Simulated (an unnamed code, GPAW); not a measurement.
This is a calculation of TaNi3 for the unnamed code. The cell comes from a database or a generator and needn't be the stable form of this composition.

File input.yaml:

```yaml
crystal:
  lattice:
    - [0.0, 2.5511481569, 3.7045443348]
    - [2.5463897099, 0.0, 3.7045443348]
    - [2.5463897099, 2.5511481569, 0.0]
  atoms:
    - { symbol: Ta, position: [0.0, 0.0, 0.0] }
    - { symbol: Ni, position: [0.75, 0.75, 0.75], spin: 1.0 }
    - { symbol: Ni, position: [0.25, 0.25, 0.25], spin: 1.0 }
    - { symbol: Ni, position: [0.5, 0.5, 0.5], spin: 1.0 }
kpoints:
  mp_grid: { grid: [8, 8, 8] }
scf:
  occupations: { method: fermi_dirac, width: 0.05 }
hamiltonian:
  xc: pbesol
  pseudopotentials: { kind: all_electron, lapw: { basis_error: 0.001 } }
magnetization:
  spin_polarized: true
output:
  forces: true
  stress: true
  eigenvalues: true
  populations: true
```

Potentials or basis: all-electron LAPW, scalar-relativistic.

Command:

```bash
$ dft run input.yaml --threads 4 --pin off --max-ram 12288MiB --backend cpu --events-out ev --progress --plain --runs-dir out
```

Task: What does the same run look like in GPAW 26.7.0 (ASE script)? Potentials or basis there: PAW data sets generated for this functional, cutoff 600 eV.

Result: As run (cutoffs and basis follow the program's own potentials, and thresholds, step limits or extra output files can differ):

run.py

```python
from ase import Atoms
from ase.dft.bandgap import bandgap
from ase.io import write
from ase.units import GPa
from gpaw import GPAW, PW, setup_paths

setup_paths.insert(0, '.')

atoms = Atoms(['Ta', 'Ni', 'Ni', 'Ni'],
              cell=[[0.0, 2.5511481569, 3.7045443348],
                    [2.5463897099, 0.0, 3.7045443348],
                    [2.5463897099, 2.5511481569, 0.0]],
              scaled_positions=[[0.0, 0.0, 0.0],
                                [0.75, 0.75, 0.75],
                                [0.25, 0.25, 0.25],
                                [0.5, 0.5, 0.5]],
              pbc=True)
atoms.set_initial_magnetic_moments([0.0, 1.0, 1.0, 1.0])

calc = GPAW(mode=PW(600),
            xc='PBEsol',
            kpts={'size': (8, 8, 8), 'gamma': True},
            occupations={'name': 'fermi-dirac', 'width': 0.05},
            nbands=53,
            convergence={'density': 1e-05, 'energy': 1e-05},
            maxiter=150,
            txt='gpaw.txt')
atoms.calc = calc
energy = atoms.get_potential_energy()
forces = atoms.get_forces()
stress = atoms.get_stress()
calc.write('gs.gpw')
write('result.traj', atoms)
print(f'Energy: {energy:.6f} eV')
print('Forces (eV/A):')
print(forces.round(4))
print('Stress (GPa):', (stress / GPa).round(3))
print('Moments:', calc.get_magnetic_moments().round(3))
print('Fermi level:', round(calc.get_fermi_level(), 4), 'eV')
print(f'Gap: {bandgap(calc)[0]:.4f} eV, direct: {bandgap(calc, direct=True)[0]:.4f} eV')
```

Potentials or basis: PAW data sets generated in the run's folder for this functional, pw.

The run is started by

```console
$ gpaw-setup -f PBEsol Ni Ta
$ OMP_NUM_THREADS=1 python run.py
```

Both were run:

|  | unnamed code | GPAW |
| --- | --- | --- |
| Pressure | -2.6 GPa | -0.6 GPa |
| Net moment | 0.00 μB per cell | 0.00 μB per cell |

Where the unnamed code's input types no cutoff or centring, it takes its own default and a Γ-centred mesh.

The magnetic state is the one that the start led to; the real crystal's order can differ.

Pressure is positive in compression.

Wall-clock times with 4 atoms in the input: PBEsol single point in the unnamed code, 71 s on 4 threads of Arm Neoverse V2. The times give a sense of scale. The hosts were shared, and the unnamed code was a development build.
